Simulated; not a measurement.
**Two inputs for K₂PtBr₆**

Cell: a COD entry, ions relaxed with PBE at fixed cell.

Space group Fm-3m (No. 225); a = 10.3500 Å.

| site | Wyckoff | site symmetry | x | y | z |
| --- | --- | --- | --- | --- | --- |
| K | 8c | -43m | 0.2500 | 0.2500 | 0.2500 |
| Pt | 4a | m-3m | 0.0000 | 0.0000 | 0.0000 |
| Br | 24e | 4m.m | 0.2409 | 0.5000 | 0.5000 |

One atom of each set is listed; the run and its k-mesh use a cell of 9 atoms with edges of 7.32, 7.32, 7.32 Å.

Reference run. The numbers come from a DFT calculation (PBE, plane waves and PAW, scalar-relativistic, 420 eV cutoff, Γ-centred 5×5×5 k-points, Fermi–Dirac smearing 0.02 eV).

**Question.** The input is changed as follows: `kpoints.mp_grid.grid`: [5, 5, 5] → [2, 2, 2]; `scf.initial_density.chi_scale`: not typed → 0.1. What happens to V_zz (10²¹ V/m²) and η?

**Answer.** 

| site | V_zz reference | η reference | V_zz changed | η changed |
| --- | --- | --- | --- | --- |
| Br | 56.3 | 0.00 | 55.5 | 0.00 |

The largest change of V_zz is on Br, from 56.3 to 55.5. In per cent, |V_zz| changes by -1 on Br (all sites that start above 0.5). Sites without a gradient aren't listed. In the changed run the k-mesh is coarser than the standard one, yet the gradients stay close to the reference.

On the reference run: Without spin–orbit coupling the gradients at and beside Pt can be off by some per cent, at some sites by more.

Run times: of two timed runs behind this (inputs of 9 atoms), the shorter needed 3 s of wall time and the longer 13 s, on one thread of AMD EPYC 9R45 (Zen 5). Launch command: `dft run input.yaml --threads 1 --pin off --max-ram 2560MiB --backend cpu --events-out ev --progress --plain --runs-dir out`. The hosts were shared with other jobs. The program was a development build.
